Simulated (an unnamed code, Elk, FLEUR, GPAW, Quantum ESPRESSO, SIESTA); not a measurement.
MgBr2: 7 runs at one level of theory

```
CELL_PARAMETERS angstrom
3.81000 0.00000 0.00000
-1.90500 3.29956 0.00000
0.00000 0.00000 6.26000
ATOMIC_POSITIONS crystal
Br 0.66667 0.33333 0.75000
Br 0.33333 0.66667 0.25000
Mg 0.00000 0.00000 0.00000
```

Alike in all runs: task band structure; functional PBEsol; k mesh 8 × 8 × 5; occupations fermi-dirac, width 0.05 eV; no spin polarisation; no spin-orbit coupling. Pressure is positive in compression and, in plane waves, holds the error of the finite cutoff, which the unnamed code's Pulay term estimates and takes out. Gaps are the smaller of the mesh's and the band path's.

```
                                                                                      program and potentials  plane-wave cutoff (eV)                                                 notes  band gap (eV)  pressure (GPa)  largest force (eV/Å)
                                                                                    Elk, all-electron APW+lo                       -                                                     -           4.13               -                 0.378
                                                                                  FLEUR, all-electron, FLAPW                       -                                                     -           4.12               -                     -
                                                                  unnamed, PAW datasets made for the crystal                     180             5.33 valence electrons an atom on average           4.12           -0.95                 0.402
SIESTA, files PseudoDojo sr-pbesol-0.4.1-standard, DZP (energy shift 0.003 Ry; two zetas on semicore shells)                       -  atomic basis; 8 valence electrons an atom on average           4.32            0.26                 0.099
                                                             unnamed, all-electron LAPW, scalar-relativistic                       -                                                     -           4.12           -0.94                 0.402
                                                                           Quantum ESPRESSO, GBRV 1.5 PBEsol                     612                8 valence electrons an atom on average           4.12           -0.98                 0.401
                                                           GPAW, PAW data sets generated for this functional                     800                8 valence electrons an atom on average           4.13           -0.90                 0.398
```

Force on atom 1 (Br), eV/Å:

| program and potentials | x | y | z |
| --- | --- | --- | --- |
| Elk, all-electron APW+lo | 0.000 | 0.000 | 0.378 |
| unnamed code, PAW datasets made for the crystal | 0.000 | 0.000 | 0.402 |
| SIESTA, files PseudoDojo sr-pbesol-0.4.1-standard, DZP (energy shift 0.003 Ry; two zetas on semicore shells) | 0.000 | 0.000 | 0.099 |
| unnamed code, all-electron LAPW, scalar-relativistic | 0.000 | 0.000 | 0.402 |
| Quantum ESPRESSO, GBRV 1.5 PBEsol | 0.000 | 0.000 | 0.401 |
| GPAW, PAW data sets generated for this functional | 0.000 | 0.000 | 0.398 |

The band gap spans 4.12 (Quantum ESPRESSO, GBRV 1.5 PBEsol) to 4.32 eV (SIESTA, files PseudoDojo sr-pbesol-0.4.1-standard, DZP (energy shift 0.003 Ry; two zetas on semicore shells)), with all-electron results at 4.12 to 4.13. The pressure spans -0.98 (Quantum ESPRESSO, GBRV 1.5 PBEsol) to 0.26 GPa (SIESTA, files PseudoDojo sr-pbesol-0.4.1-standard, DZP (energy shift 0.003 Ry; two zetas on semicore shells)), with all-electron results at -0.94. Spin-orbit coupling, left out here, moves the band edges of heavy atoms. Rows in atomic bases carry the error of their basis and grid, which can be large.

The functional is the same throughout but for its coding, so the spread measures potentials, basis and numerics; runs on potential files found faulty are left out.

Wall times with 3 atoms in the input: PBEsol band structure in the unnamed code (2 runs), 4 to 6.2 s each on 2 threads. They ran on various AMD EPYC and Intel Xeon processors. The times give a sense of scale. The hosts were shared, and the unnamed code was a development build. Quantum ESPRESSO was version 7.5.
